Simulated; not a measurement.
The calculation used DFT PBE, scalar-relativistic, plane waves, PAW. Settings: cutoff 420 eV, Γ-centred meshes spaced at most about 0.3 Å⁻¹, and about 0.25 Å⁻¹ or finer for metals (2π included), Gaussian smearing. No spin polarisation.

Temperature and zero-point effects are left out.

Two forms of ZrAg were relaxed alike.

A.

```
CELL_PARAMETERS angstrom
3.49656 0.00000 0.00000
0.00000 3.49656 0.00000
0.00000 0.00000 6.63616
ATOMIC_POSITIONS crystal
Zr 0.50000 0.00000 0.14280
Zr 0.00000 0.50000 0.85720
Ag 0.50000 0.00000 0.61454
Ag 0.00000 0.50000 0.38546
```

B.

```
CELL_PARAMETERS angstrom
3.01837 0.00000 0.00000
-1.50919 2.61399 0.00000
0.00000 0.00000 15.37050
ATOMIC_POSITIONS crystal
Zr 0.00000 0.00000 0.83278
Zr 0.00000 0.00000 0.16722
Zr 0.00000 0.00000 0.50000
Ag 0.66667 0.33333 0.66585
Ag 0.33333 0.66667 0.00000
Ag 0.66667 0.33333 0.33415
```

Question: Which form is favoured at zero pressure, and by what margin per atom?

Answer: A is lower, by 217 meV/atom. A has space group P4/nmm (No. 129), 20.3 Å³/atom and no gap on its mesh; B has space group P-6m2 (No. 187), 20.2 Å³/atom and no gap. Counting all near atoms (those within 1.25 times the shortest distance at each site; a plus sign parts nearer from farther groups), A has Zr 9+5, Ag 9+5 and B has Zr 12, Ag 12. In A, Zr is surrounded by 4 Ag at 2.95 Å, 4 Zr at 3.12 Å, 1 Ag at 3.13 Å, 4 Zr at 3.50 Å and 1 Ag at 3.51 Å; Ag is surrounded by 4 Ag at 2.90 Å, 4 Zr at 2.95 Å, 1 Zr at 3.13 Å, 4 Ag at 3.50 Å and 1 Zr at 3.51 Å. In B, around Zr on a site of symmetry 3m lie 6 Zr at 3.02 Å and 6 Ag at 3.10–3.11 Å; Zr on a site of symmetry -6m2 has 6 Zr at 3.02 Å and 6 Ag at 3.09 Å; Ag on a site of symmetry 3m is surrounded by 6 Ag at 3.02 Å and 6 Zr at 3.09–3.10 Å; 1 more site not described. Origin: A, reached from a Materials Project cell; B, invented.

Cells relaxed within their symmetry can be saddle points.
